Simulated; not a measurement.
# GdTaO4 (P2/c): which electronic and magnetic state is lowest

Aim: start GdTaO4 (P2/c) from several magnetic orders or shell fillings at one geometry and see which ends lowest.

Program: an electronic-structure code. Level of theory: DFT PBE, scalar-relativistic, plane waves, PAW. These are calculated values, not measurements.

4 further runs of the same task are left out: 2 that didn't finish, 2 set aside as unsound or not needed.

**1. The system as given**

The structure is monoclinic, space group P2/c (No. 13). The conventional cell has a = 5.197 Å, b = 5.585 Å, c = 5.386 Å, α = 90.00°, β = 96.70°, γ = 90.00°. Gd (site symmetry 2) is surrounded by 8 O at 2.33 to 2.60 Å. Ta (site symmetry 2) has 6 O at 1.88 to 2.22 Å as nearest neighbours. O (site symmetry 1) is surrounded by 2 Ta at 2.00 to 2.22 Å and 2 Gd at 2.37 to 2.60 Å. O (site symmetry 1) is surrounded by 1 Ta at 1.88 Å and 2 Gd at 2.33 to 2.42 Å.

Structure file:

```
Gd Ta O
1.0
     5.16182    0.00000    0.60596
     0.00000    5.58494    0.00000
     0.00051    0.00000    5.38584
Gd Ta O
2 2 8
Direct
  0.50000 0.23250 0.25000
  0.50000 0.76750 0.75000
  0.00000 0.68928 0.25000
  0.00000 0.31072 0.75000
  0.22765 0.56565 0.49622
  0.77235 0.56565 0.00378
  0.77235 0.43435 0.50378
  0.22765 0.43435 0.99622
  0.24788 0.90886 0.10486
  0.75212 0.90886 0.39514
  0.75212 0.09114 0.89514
  0.24788 0.09114 0.60486
```

An earlier run at PBE left this cell at 12.939 Å³/atom and 0.00 GPa (6×6×6 mesh), gap on the mesh 3.33 eV, moments in the atoms' spheres Gd 6.82 μB.

**2. No spin polarisation**

The input, input.yaml:

```yaml
crystal:
  lattice:
    - [5.16182484, 0.0, 0.6059559575]
    - [0.0, 5.5849388861, 0.0]
    - [0.0005070662, 0.0, 5.3858390038]
  atoms:
    - { symbol: Gd, position: [0.5, 0.2324985735, 0.25] }
    - { symbol: Gd, position: [0.5, 0.7675014265, 0.75] }
    - { symbol: Ta, position: [0.0, 0.6892751267, 0.25] }
    - { symbol: Ta, position: [0.0, 0.3107248733, 0.75] }
    - { symbol: O, position: [0.2276536668, 0.5656474638, 0.4962207806] }
    - { symbol: O, position: [0.7723463332, 0.5656474638, 0.0037792194] }
    - { symbol: O, position: [0.7723463332, 0.4343525362, 0.5037792194] }
    - { symbol: O, position: [0.2276536668, 0.4343525362, 0.9962207806] }
    - { symbol: O, position: [0.2478801397, 0.9088604948, 0.1048562489] }
    - { symbol: O, position: [0.7521198603, 0.9088604948, 0.3951437511] }
    - { symbol: O, position: [0.7521198603, 0.0911395052, 0.8951437511] }
    - { symbol: O, position: [0.2478801397, 0.0911395052, 0.6048562489] }
basis:
  ecutwfc: 420
  ecutrho_ratio: 4
kpoints:
  mp_grid: { grid: [6, 6, 6] }
hamiltonian:
  xc: pbe
scf:
  occupations: { method: gaussian, width: 0.05 }
output:
  forces: true
  stress: true
  eigenvalues: true
```

On the command line:

```
$ dft run input.yaml --threads 4 --pin off --max-ram 8192MiB --backend cpu --events-out ev --progress --plain --runs-dir out
```

The log of the run, cut to the lines that bear on the results:

```text
Warning: RAYON_NUM_THREADS=4 ignored (pool sized by the plan → 4); use --threads N
[...]
Pseudopotentials: kind: paw
Pseudopotential: Gd, paw, valence charge 18, recommended cutoff 420 eV (normal), Gd.paw
Pseudopotential: Ta, paw, valence charge 13, recommended cutoff 420 eV (normal), Ta.paw
Pseudopotential: O, paw, valence charge 6, recommended cutoff 420 eV (normal), O.paw
Functional definition: PBE
[...]
Crystal: 12 atoms, lattice volume = 155.264 Å³
Basis set: ecut = 420 eV, 3019 PW (Γ), exchange–correlation on 72×80×72 points (8 copies of the dense FFT grid, shifted against one another)
Bands: 67, of which v1, the nominal top of the filled ones, is band 55 counted from 1 (54 counted from 0)
Symmetry: 4 space group operations
[...]
Entropy (-TS):   -0.062875 eV (-5.240 meV/atom)
Fermi energy:    11.365290 eV
[...]
--- Forces (eV/Å), atoms counted from 1 ---
  atom   1  Gd    -0.00000000    -0.28114878     0.00000000
  atom   2  Gd     0.00000000     0.28114878    -0.00000000
  atom   3  Ta    -0.00000000    -0.17854167    -0.00000000
  atom   4  Ta     0.00000000     0.17854167     0.00000000
  atom   5  O      0.00102691    -0.00772494     0.06545066
  atom   6  O     -0.00102691    -0.00772494    -0.06545066
  atom   7  O     -0.00102691     0.00772494    -0.06545066
  atom   8  O      0.00102691     0.00772494     0.06545066
[...]
--- Stress (GPa, compression-positive) ---
       -1.019796       0.000000       0.005047
        0.000000      -1.000161       0.000000
        0.005007       0.000000      -0.777167
  P = ⅓ Tr σ = -0.9324 GPa (-9.324 kbar)
--- Band table (eV; the first three rows and the last of 80) ---
[...]
```

Run time: 32 s. Hardware: 4 threads of Arm Neoverse V2, shared host; peak memory 0.95 GiB.

Result: volume 12.939 Å³/atom, pressure -0.93 GPa, metallic.

**3. Antiferromagnetic in the cell, signs +-**

input.yaml, as its differences from that of step 2:

```diff
@@ -6,4 +6,4 @@
   atoms:
-    - { symbol: Gd, position: [0.5, 0.2324985735, 0.25] }
-    - { symbol: Gd, position: [0.5, 0.7675014265, 0.75] }
+    - { symbol: Gd, position: [0.5, 0.2324985735, 0.25], spin: 7.0 }
+    - { symbol: Gd, position: [0.5, 0.7675014265, 0.75], spin: -7.0 }
     - { symbol: Ta, position: [0.0, 0.6892751267, 0.25] }
@@ -31 +31,8 @@
   eigenvalues: true
+  populations: true
+  write_density: true
+  write_potential: true
+  elf: true
+  volumetric_format: npy
+magnetization:
+  spin_polarized: true
```

On the command line:

```
$ dft run input.yaml --threads 4 --pin off --max-ram 8192MiB --backend cpu --events-out ev --progress --plain --runs-dir out
```

The log of the run:

```text
Warning: RAYON_NUM_THREADS=4 ignored (pool sized by the plan → 4); use --threads N
Gd: projections on atomic orbitals take those of the free atom [Kr 4d10] 4f7 5s2 5p6 5d1 6s2, of charge +0.00 (hamiltonian.pseudopotentials.projection_atoms); the dataset's partial waves leave at most 2.5e-4 of an orbital's norm unspanned inside its sphere
Engine: dft, aarch64-unknown-linux-gnu
[... 5 set-up lines as earlier in the session ...]
  parameter kappa = 0.804
  parameter beta = 0.06672455060314922
  exchange = pbe_x(kappa = kappa, mu = beta*pi^2/3)
  correlation = pbe_c(beta = beta)
Crystal: 12 atoms, lattice volume = 155.264 Å³
Basis set: ecut = 420 eV, 3019 PW (Γ), exchange–correlation on 72×80×72 points (8 copies of the dense FFT grid, shifted against one another)
Bands: 75, of which v1, the nominal top of the filled ones, is band 55 counted from 1 (54 counted from 0)
Symmetry: 2 space group operations
Space group: P2 (ITA 3), of the structure as read, at distance tolerance 5.4e-5 Å
Magnetic group: BNS 13.68 (UNI 75), of the structure as read, at distance tolerance 5.4e-5 Å
k-points: 80 of 216 (time reversal used)
Non-local potential: Gd, projectors of the file, l = 0: 3, l = 1: 2, l = 2: 2, l = 3: 3
Non-local potential: Ta, projectors of the file, l = 0: 3, l = 1: 2, l = 2: 2, l = 3: 1
Non-local potential: O, projectors of the file, l = 0: 2, l = 1: 2, l = 2: 1
PAW form: soft (Blöchl's): semilocal exchange-correlation on the pseudo side does not see the compensation charge
PAW one-centre angular grid: Gd, 590 points (default); XC on 64 Gauss nodes
PAW one-centre angular grid: Ta, 590 points (default); XC on 64 Gauss nodes
PAW one-centre angular grid: O, 110 points (default); XC on 64 Gauss nodes
Initial density: superposition of atomic densities (chi_scale 0.1, normalization cell, long waves kept (reshape's long-wave potential 0.02 eV rms))
Starting moments: Σ|m| = 14 μB on 2 of 12 sites
Starting magnetic order: antiferromagnet; an inversion exchanges its spin sublattices: spin-degenerate at every k-point
Initial wavefunctions: pseudopotential atomic-orbital guess
Functional: x = pbe(κ = 0.804, μ = 0.2195149727645171), c = pbe(β = 0.06672455060314922)
SCF iter   1: F=—  HF=-43090.180053 eV  |F-HF|=—  |Δ(HF+E_count)|=         —  Δρ=3.93e-2 (↑3.93e-2 ↓3.93e-2)  dr2=1.40e1  dr2_m=3.59e-1  M=0.000 μB ∫|m|=13.643 μB  β_m=0.30  ethr=3.10e-3  ⟨swp⟩=5.9  Hψ=46033  notcnv=0  defer=813
Mixer restart at iter 1: flushing history
preconditioner: auto → Resta (q_TF=auto, 2.576 Å⁻¹)  ε∞=6.7  [insulator: Δε(μ)=0.950 eV  Ē_g=11.805 eV  σ=0.050 eV  W_gap=1.00  n_scr=42 (ndim 8)  ℏωp=28.3 eV  f_vac=0.000  D(μ)=0.00/eV (n_scr^D=0)  ε∞_Penn≈6.7]
spin=Collinear: Resta preconditioning applied to the charge; magnetization (m = ρ↑ − ρ↓) channel mixes plain (no charge-response kernel on spin).
SCF iter   2: F=—  HF=-43088.042951 eV  |F-HF|=—  |Δ(HF+E_count)|=    2.14e0  Δρ=2.68e-2 (↑2.68e-2 ↓2.68e-2)  dr2=5.49e0  dr2_m=2.31e-1  M=0.000 μB ∫|m|=13.732 μB  β_m=0.50  ethr=3.10e-3  ⟨swp⟩=3.0  Hψ=23177  notcnv=0  defer=2080
SCF iter   3: F=—  HF=-43087.048876 eV  |F-HF|=—  |Δ(HF+E_count)|=   9.94e-1  Δρ=1.13e-2 (↑1.13e-2 ↓1.13e-2)  dr2=6.01e-1  dr2_m=6.23e-2  M=0.000 μB ∫|m|=13.835 μB  β_m=0.55  ethr=3.10e-3  ⟨swp⟩=3.5  Hψ=23402  notcnv=0  defer=2080
SCF iter   4: F=—  HF=-43087.217023 eV  |F-HF|=—  |Δ(HF+E_count)|=   1.68e-1  Δρ=5.38e-3 (↑5.38e-3 ↓5.38e-3)  dr2=1.37e-1  dr2_m=1.15e-2  M=0.000 μB ∫|m|=13.930 μB  β_m=0.78  ethr=5.46e-4  ⟨swp⟩=3.3  Hψ=25064  notcnv=0  defer=1820
SCF iter   5: F=—  HF=-43087.386411 eV  |F-HF|=—  |Δ(HF+E_count)|=   1.69e-1  Δρ=3.78e-3 (↑3.78e-3 ↓3.78e-3)  dr2=6.78e-2  dr2_m=1.36e-3  M=0.000 μB ∫|m|=13.983 μB  β_m=0.79  ethr=1.24e-4  ⟨swp⟩=2.1  Hψ=22004  notcnv=0  defer=1802
SCF iter   6: F=—  HF=-43087.386546 eV  |F-HF|=—  |Δ(HF+E_count)|=   1.35e-4  Δρ=7.26e-4 (↑7.26e-4 ↓7.26e-4)  dr2=3.59e-3  dr2_m=3.12e-5  M=0.000 μB ∫|m|=14.004 μB  β_m=0.85  ethr=6.17e-5  ⟨swp⟩=2.0  Hψ=19691  notcnv=0  defer=1975
SCF iter   7: F=—  HF=-43087.388121 eV  |F-HF|=—  |Δ(HF+E_count)|=   1.58e-3  Δρ=5.59e-4 (↑5.59e-4 ↓5.59e-4)  dr2=1.78e-3  dr2_m=4.48e-7  M=0.000 μB ∫|m|=14.001 μB  β_m=0.79  ethr=3.26e-6  ⟨swp⟩=2.0  Hψ=21684  notcnv=0  defer=1975
SCF iter   8: F=—  HF=-43087.388268 eV  |F-HF|=—  |Δ(HF+E_count)|=   1.46e-4  Δρ=1.81e-4 (↑1.81e-4 ↓1.81e-4)  dr2=2.22e-4  dr2_m=1.18e-6  M=0.000 μB ∫|m|=14.000 μB  β_m=0.90  ethr=1.62e-6  ⟨swp⟩=2.0  Hψ=18182  notcnv=0  defer=1975
SCF iter   9: F=—  HF=-43087.388441 eV  |F-HF|=—  |Δ(HF+E_count)|=   1.73e-4  Δρ=4.66e-5 (↑4.66e-5 ↓4.66e-5)  dr2=2.56e-5  dr2_m=4.79e-9  M=0.000 μB ∫|m|=14.000 μB  β_m=0.95  ethr=2.02e-7  ⟨swp⟩=2.0  Hψ=16958  notcnv=0  defer=1975
SCF iter  10: F=—  HF=-43087.388481 eV  |F-HF|=—  |Δ(HF+E_count)|=   4.01e-5  Δρ=1.55e-5 (↑1.55e-5 ↓1.55e-5)  dr2=1.76e-6  dr2_m=9.11e-8  M=0.000 μB ∫|m|=14.000 μB  β_m=0.96  ethr=2.33e-8  ⟨swp⟩=2.0  Hψ=18200  notcnv=0  defer=1975
SCF iter  11: F=—  HF=-43087.388484 eV  |F-HF|=—  |Δ(HF+E_count)|=   2.56e-6  Δρ=5.37e-6 (↑5.35e-6 ↓5.37e-6)  dr2=1.51e-7  dr2_m=1.30e-8  M=0.000 μB ∫|m|=14.000 μB  β_m=0.86  ethr=1.60e-9  ⟨swp⟩=2.0  Hψ=20480  notcnv=0  defer=1975
SCF iter  12: F=-43087.388484 eV  HF=-43087.388484 eV  |F-HF|=2.52e-8  |Δ(HF+E_count)|=   9.09e-9  Δρ=1.78e-6 (↑1.78e-6 ↓1.77e-6)  dr2=2.55e-8  dr2_m=8.71e-10  M=0.000 μB ∫|m|=14.000 μB  ethr=9.09e-11  ⟨swp⟩=16.3  Hψ=97477  notcnv=0
SCF 1 converged in 12 iterations: F = -43087.388484 eV  dr2 = 2.55e-8
SCF converged after 12 iterations
Magnetization: 0.0000 μB (55.0000 up, 55.0000 down)
Absolute magnetization: 14.0015 μB (∫|ρ↑−ρ↓|, with the PAW one-centre terms)
Spin contamination: 7.0112 ħ² per cell (⟨S²⟩ above its minimum at these occupations)
Per-site moments (μB) at R_I (Å): [(6.813896008949317, 0.9593184075743341), (-6.813896011008938, 0.9593184075743338), (-0.00023265154422963906, 0.7760884537313278), (0.00023265204094212997, 0.7760884537313277), (-4.836960831378975e-5, 0.8251393336556988), (-4.8369608313630226e-5, 0.8251393336556988), (4.837469318808568e-5, 0.8251393336556988), (4.837469318777269e-5, 0.825139333655699), (-0.00044832489947693483, 0.7760884537313278), (-0.00044832489947646645, 0.776088453731328), (0.00044833205412874745, 0.7760884537313277), (0.00044833205412875775, 0.7760884537313277)]
Free energy (F): -43087.388484 eV
Harris-Foulkes:  -43087.388484 eV  (|F-HF|=2.52e-8)
Internal energy: -43087.388484 eV  (E = F + TS)
E sigma→0 (E₀):  -43087.388484 eV
Fermi energy:    11.831469 eV
--- Per-component energies (eV) ---
  E_band       = -336.308689
  E_kinetic    = 2935.504181
  E_local      = -8015.104424  (includes V_loc(G=0)·N_el)
  E_nonlocal   = 989.762964
  E_hartree    = 3071.205860
  E_xc         = -1496.045777
  E_vxc        = -1669.855721  (∫ρ·V_xc dr)
  E_paw        = -30956.749092  (= ΣΔE_a)
  E_vpaw       = -719.049149  (= ΣTr[D̂ρ^β])
  E_aug_tail   = 0.019864  (compensation charges beyond the density's cutoff)
  E_ewald      = -9615.982060
  E_smearing   = -0.000000  (= −TS)
  E_closure    = 0.000000  (closes the sum)
  Σ components = -43087.388484   (vs F -43087.388484, Δ=0.00e0)
--- Forces (eV/Å), atoms counted from 1 ---
  atom   1  Gd    -0.00000000    -0.00368139     0.00000000
  atom   2  Gd     0.00000000     0.00368221    -0.00000000
  atom   3  Ta     0.00000000    -0.00455631    -0.00000000
  atom   4  Ta    -0.00000000     0.00455456     0.00000000
  atom   5  O     -0.00137752     0.00026748    -0.00038577
  atom   6  O      0.00137752     0.00026748     0.00038577
  atom   7  O      0.00137748    -0.00026802     0.00038630
  atom   8  O     -0.00137748    -0.00026802    -0.00038630
  atom   9  O      0.00112084     0.00079654    -0.00025544
  atom  10  O     -0.00112084     0.00079654     0.00025544
  atom  11  O     -0.00112201    -0.00079681     0.00025611
  atom  12  O      0.00112201    -0.00079681    -0.00025611
  max |Σ_I F_I| component: 2.56e-6 eV/Å
--- Stress (GPa, compression-positive) ---
        0.009323       0.000000       0.010288
        0.000000      -0.033671       0.000000
        0.010288       0.000000      -0.031276
  P = ⅓ Tr σ = -0.0185 GPa (-0.185 kbar)
--- Band table (eV; the first three rows and the last of 160) ---
  k-point 0 ↑: bands = ["-56.9621", "-56.9565", "-32.1630", "-29.1180", "-23.6565", "-23.6223", "-23.5729", "-23.5369", "-23.5072", "-23.4899", "-9.9269", "-9.8738", "-9.8593", "-8.0020", "-7.9309", "-7.8688", "-7.2680", "-6.2593", "-6.1240", "-5.9330", "-5.6856", "-5.1720", "-4.9285", "-4.8440", "5.3413", "5.5203", "5.7723", "5.9085", "6.0724", "6.1680", "7.2809", "7.3602", "7.4129", "7.5929", "7.7488", "7.9517", "8.0169", "8.1223", "8.1587", "8.2267", "8.2838", "8.3136", "8.3526", "8.5835", "8.6401", "8.6614", "8.7242", "8.7947", "9.1385", "9.3870", "9.6079", "9.7506", "9.9177", "10.0221", "10.1140", "13.5806", "13.6021", "13.6161", "13.6364", "13.6684", "13.7442", "13.7478", "14.6582", "14.7184", "14.8888", "15.2026", "15.3584", "15.7189", "15.7661", "16.6779", "17.0673", "17.1562", "17.4440", "17.8579", "18.0731"]
  k-point 1 ↑: bands = ["-56.9617", "-56.9569", "-32.1630", "-29.1180", "-23.6544", "-23.6250", "-23.5699", "-23.5385", "-23.5066", "-23.4911", "-9.9371", "-9.8751", "-9.8494", "-8.1151", "-7.9681", "-7.8808", "-7.0637", "-6.1746", "-6.1563", "-5.9621", "-5.6149", "-5.1626", "-5.0157", "-4.9091", "5.4532", "5.6124", "5.6687", "5.9607", "6.1746", "6.4618", "7.0491", "7.1572", "7.2195", "7.5724", "7.6851", "7.8100", "8.1037", "8.1442", "8.2181", "8.2446", "8.3067", "8.3890", "8.4758", "8.5484", "8.6365", "8.7065", "8.7369", "8.8403", "9.0081", "9.3230", "9.6586", "9.6930", "9.8629", "9.9957", "10.0582", "13.5883", "13.5979", "13.6253", "13.6362", "13.6642", "13.7239", "13.7510", "14.7228", "14.7520", "14.8875", "15.2010", "15.3211", "15.7457", "16.0216", "16.6896", "17.0578", "17.1556", "17.3245", "17.8899", "18.0446"]
  k-point 2 ↑: bands = ["-56.9607", "-56.9579", "-32.1630", "-29.1181", "-23.6486", "-23.6319", "-23.5621", "-23.5439", "-23.5040", "-23.4946", "-9.9577", "-9.8720", "-9.8346", "-8.2557", "-8.0235", "-7.9364", "-6.6614", "-6.1820", "-6.0229", "-5.9976", "-5.5600", "-5.1945", "-5.1554", "-5.0470", "5.6109", "5.7363", "5.9481", "6.1131", "6.4343", "6.4473", "6.6456", "7.0199", "7.0575", "7.4964", "7.6274", "7.8376", "7.8572", "8.0788", "8.1650", "8.2096", "8.3449", "8.3817", "8.5060", "8.5731", "8.5981", "8.7592", "8.8004", "8.9174", "9.2035", "9.2589", "9.5150", "9.6104", "9.8251", "9.9010", "9.9686", "13.5867", "13.6020", "13.6385", "13.6481", "13.6582", "13.7011", "13.7309", "14.7465", "14.8316", "14.9547", "15.1917", "15.5140", "15.7647", "16.1311", "16.6222", "17.1546", "17.2277", "17.4744", "17.7122", "18.2088"]
  k-point 79 ↓: bands = ["-56.9594", "-56.9592", "-32.1628", "-29.1177", "-23.6458", "-23.6453", "-23.5516", "-23.5516", "-23.4976", "-23.4964", "-9.9452", "-9.8743", "-9.8729", "-8.0530", "-7.9442", "-7.8148", "-6.6853", "-6.6811", "-6.2794", "-6.2699", "-5.4751", "-5.1599", "-4.8765", "-4.7787", "6.0609", "6.0666", "6.3487", "6.3701", "6.6499", "6.6502", "6.7210", "6.7339", "7.1505", "7.1677", "7.5967", "7.7152", "7.9485", "8.0597", "8.1069", "8.1745", "8.2587", "8.3249", "8.4102", "8.4587", "8.4696", "8.6448", "8.7584", "8.9414", "9.0466", "9.1951", "9.2976", "9.5944", "9.6361", "9.7751", "9.7795", "13.5563", "13.5904", "13.6038", "13.6354", "13.6831", "13.6952", "13.7691", "14.4235", "14.4349", "14.9027", "14.9273", "15.8741", "15.9256", "16.2188", "16.5032", "16.5447", "17.1005", "17.7494", "17.9220", "18.5676"]
--- Löwdin populations: 12 sites ---
  site symbol       q [e]    m [muB]
     0     Gd     16.9402     6.9522
     1     Gd     16.9402    -6.9522
     2     Ta     11.2843    -0.0004
     3     Ta     11.2843     0.0004
     4      O      6.6892    -0.0024
     5      O      6.6892    -0.0024
     6      O      6.6892     0.0024
     7      O      6.6892     0.0024
     8      O      6.6095    -0.0019
     9      O      6.6095    -0.0019
    10      O      6.6095     0.0019
    11      O      6.6095     0.0019
  spilling = 0.003238 (of n_electrons = 110.000000)
```

Run time: 89 s. Hardware: 4 threads of Arm Neoverse V2, shared host; peak memory 1.5 GiB.

In short: volume 12.939 Å³/atom, pressure -0.02 GPa, mesh gap 3.44 eV, moments in the atoms' spheres Gd 6.81, -6.81 μB.

Spin moments on the atoms, as numbers (put along z; the direction is arbitrary without spin–orbit coupling):

```csv
atom,x (μB),y (μB),z (μB)
Gd1,0.00,0.00,6.81
Gd2,0.00,0.00,-6.81
```

Density in a lattice plane of the grid's cell (edges 5.20 and 5.58 Å, at 0.250 of the third edge), which holds Gd and Ta.

Ten even steps from ' ' (0.02 e/Å³) to '@' (13.19 e/Å³):
```
                                            
                                            
                                            
::::..                                  ..::
----::..                              ..::--
::----..                              ..----
----::..                              ..::--
--::..                                  ..::
....                                      ..
                                            
                                            
                                            
                  ..::::::..                
                ..--++##++--..              
                ::++%%@@%%++::              
                ::==##@@##==::              
                ..::==++==::..              
                  ....::....                
                                            
                                            
```
Columns run along the first of these edges and rows up along the second, over one cell in 22 and 20 even steps from the bottom left corner. Atoms in the plane (fractional): Gd at (0.50, 0.23), Ta at (1.00, 0.69).

ELF in the same plane.

Values, 12 rows by 12 columns:
```
0.09 0.32 0.71 0.76 0.62 0.21 0.03 0.21 0.62 0.75 0.71 0.32
0.49 0.31 0.41 0.67 0.54 0.18 0.03 0.18 0.54 0.67 0.41 0.31
0.46 0.70 0.29 0.22 0.18 0.05 0.01 0.05 0.18 0.22 0.29 0.70
0.10 0.65 0.40 0.07 0.07 0.03 0.01 0.03 0.07 0.08 0.41 0.65
0.73 0.67 0.17 0.10 0.10 0.04 0.01 0.04 0.10 0.11 0.17 0.67
0.15 0.09 0.09 0.09 0.06 0.03 0.03 0.03 0.07 0.10 0.09 0.09
0.05 0.08 0.11 0.07 0.08 0.32 0.50 0.32 0.07 0.07 0.11 0.08
0.03 0.06 0.07 0.06 0.44 0.81 0.83 0.81 0.44 0.06 0.07 0.06
0.01 0.02 0.02 0.12 0.70 0.79 0.19 0.79 0.70 0.12 0.02 0.02
0.01 0.01 0.02 0.08 0.60 0.83 0.69 0.84 0.60 0.08 0.02 0.01
0.02 0.08 0.20 0.13 0.16 0.57 0.73 0.57 0.16 0.13 0.20 0.08
0.07 0.29 0.60 0.61 0.30 0.07 0.07 0.07 0.31 0.61 0.59 0.29
```
Columns run along the first of these edges and rows up along the second, over one cell in 12 and 12 even steps from the bottom left corner. Atoms in the plane (fractional): Gd at (0.50, 0.23), Ta at (1.00, 0.69).

Both are smooth fields of the valence electrons: close to the nuclei they are not physical.

Spin density (up less down) in a lattice plane of the grid's cell (edges 5.20 and 5.58 Å, at 0.250 of the third edge), which holds Gd and Ta.

Values in e/Å³, 12 rows by 12 columns:
```
 0.00  0.00  0.00  0.00  0.00  0.00  0.00  0.00  0.00  0.00  0.00  0.00
 0.00  0.00  0.00  0.00  0.00  0.00  0.00  0.00  0.00  0.00  0.00  0.00
 0.00  0.00  0.00  0.00  0.00  0.00  0.00  0.00  0.00  0.00  0.00  0.00
 0.00  0.00  0.00  0.00  0.00  0.00  0.00  0.00  0.00  0.00  0.00  0.00
 0.00  0.00  0.00  0.00  0.00  0.00  0.00  0.00  0.00  0.00  0.00  0.00
 0.00  0.00  0.00  0.00  0.00  0.00  0.00  0.00  0.00  0.00  0.00  0.00
 0.00  0.00  0.00  0.00  0.01  0.04  0.08  0.04  0.01  0.00  0.00  0.00
 0.00  0.00  0.00  0.01  0.07  1.08  3.02  1.07  0.07  0.01  0.00  0.00
 0.00  0.00  0.00  0.01  0.27  5.51 14.28  5.48  0.26  0.01  0.00  0.00
 0.00  0.00  0.00  0.01  0.14  2.80  7.60  2.79  0.14  0.01  0.00  0.00
 0.00  0.00  0.00  0.00  0.02  0.16  0.42  0.16  0.02  0.00  0.00  0.00
 0.00  0.00  0.00  0.00  0.00  0.01  0.01  0.01  0.00  0.00  0.00  0.00
```
Columns run along the first of these edges and rows up along the second, over one cell in 12 and 12 even steps from the bottom left corner. Atoms in the plane (fractional): Gd at (0.50, 0.23), Ta at (1.00, 0.69).

Maxima of ELF outside the ion cores: 0.85 in the shell around O, 0.6 Å from O; 0.85 beside O, off the lines to its neighbours, 0.7 Å from O.

[end of part 1 of 2]
